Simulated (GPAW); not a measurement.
Write an ASE script for GPAW 26.7.0 that does the following.

| Quantity | Value |
| --- | --- |
| Task | equation of state |
| Functional | r2SCAN |
| Potentials or basis | GPAW PAW data sets (gpaw-data 1.2.1) |
| Cutoff | 600 eV |
| Basis | pw |
| k mesh | 11 × 11 × 11 |
| Occupations | fermi-dirac, width 0.05 eV |
| Spin | no spin polarisation |
| Maxiter | 150 |
| Eos scales | [0.94, 0.96, 0.98, 1.0, 1.02, 1.04, 1.06] |

The system is Nb.

```xyz
1
Lattice="-1.6640 1.6640 1.6640 1.6640 -1.6640 1.6640 1.6640 1.6640 -1.6640" Properties=species:S:1:pos:R:3 pbc="T T T"
Nb    0.0000    0.0000    0.0000
```

The input as run:

run.py

```python
from ase import Atoms
from ase.eos import EquationOfState
from ase.io import Trajectory
from ase.units import GPa
from gpaw import GPAW, PW

atoms = Atoms(['Nb'],
              cell=[[-1.66395, 1.66395, 1.66395],
                    [1.66395, -1.66395, 1.66395],
                    [1.66395, 1.66395, -1.66395]],
              scaled_positions=[[0.0, 0.0, 0.0]],
              pbc=True)

traj = Trajectory('eos.traj', 'w')
volumes, energies = [], []
for x in [0.94, 0.96, 0.98, 1.0, 1.02, 1.04, 1.06]:
    a = atoms.copy()
    a.set_cell(atoms.cell * x**(1 / 3), scale_atoms=True)
    calc = GPAW(mode=PW(600),
                xc='MGGA_X_R2SCAN+MGGA_C_R2SCAN',
                kpts={'size': (11, 11, 11), 'gamma': True},
                occupations={'name': 'fermi-dirac', 'width': 0.05},
                nbands=15,
                convergence={'density': 1e-05, 'energy': 1e-05},
                maxiter=150,
                txt=f'eos-{x:.2f}.txt')
    a.calc = calc
    energies.append(a.get_potential_energy(force_consistent=True))
    volumes.append(a.get_volume())
    p = -a.get_stress()[:3].mean() / GPa
    calc.write(f'eos-{x:.2f}.gpw')
    traj.write(a)
    print(f'{x:.2f} {volumes[-1]:10.4f} A^3 {energies[-1]:14.6f} eV {p:9.3f} GPa', flush=True)

v0, e0, B = EquationOfState(volumes, energies, eos='birchmurnaghan').fit()
print(f'V0 = {v0:.4f} A^3, E0 = {e0:.6f} eV, B0 = {B / GPa:.2f} GPa')
```

Potentials or basis: GPAW PAW data sets (gpaw-data 1.2.1), pw.

Run with:

```console
$ OMP_NUM_THREADS=1 python run.py
```

It gave:

| Item | Value |
| --- | --- |
| Equilibrium volume | 18.09 Å³/atom (rough: see the caveat) |
| Bulk modulus | 181 GPa (rough) |

Caveat: the PAW data sets were made with another functional, which shifts forces and pressure a little.

Wall time 6.4 min on 1 thread of Intel(R) Xeon(R) Platinum 8259CL CPU @ 2.50GHz (Skylake/Cascade Lake) (shared host), peak memory 0.74 GiB.
